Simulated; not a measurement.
Set up this calculation, as the native input.

| Quantity | Value |
| --- | --- |
| Task | single point |
| Functional | PBE |
| Potentials or basis | built-in PAW |
| Cutoff | 420 eV (not typed: the program's choice for these potentials) |
| k mesh | 8 × 8 × 5 |
| Occupations | gaussian, width 0.027 eV |
| Spin | no spin polarisation |

Crystal: SnPt.

```xyz
4
Lattice="4.1014 0.0000 0.0000 -2.0507 3.5519 0.0000 0.0000 0.0000 5.4405" Properties=species:S:1:pos:R:3 pbc="T T T"
Pt    0.0000    0.0000    2.7203
Pt    0.0000    0.0000    0.0000
Sn    2.0507    1.1840    4.0804
Sn    0.0000    2.3679    1.3601
```

The input as run:

input.yaml

```yaml
crystal:
  lattice:
    - [4.1014, 0.0, 0.0]
    - [-2.0507, 3.5519165911, 0.0]
    - [0.0, 0.0, 5.4405]
  atoms:
    - { symbol: Pt, position: [0.0, 0.0, 0.5] }
    - { symbol: Pt, position: [0.0, 0.0, 0.0] }
    - { symbol: Sn, position: [0.6666666667, 0.3333333333, 0.75] }
    - { symbol: Sn, position: [0.3333333333, 0.6666666667, 0.25] }
hamiltonian:
  xc: pbe
  pseudopotentials: { kind: paw }
kpoints:
  mp_grid: { grid: [8, 8, 5] }
scf:
  occupations: { method: gaussian, width: 0.027 }
output:
  forces: true
  stress: true
  eigenvalues: true
  write_density: true
  write_potential: true
  elf: true
  volumetric_format: npy
```

Potentials or basis: built-in PAW.

The run is started by

```bash
$ dft run input.yaml --threads 2 --pin off --max-ram 5632MiB --backend cpu --events-out ev --progress --plain --runs-dir out
```

It gave:

```yaml
Pressure: 7.7 GPa
Band_gap_on_the_k_mesh: none (metal or under the smearing width)
```

It took 2.6 s on 2 threads of Arm Neoverse V2, on a shared host, peak memory 0.39 GiB.
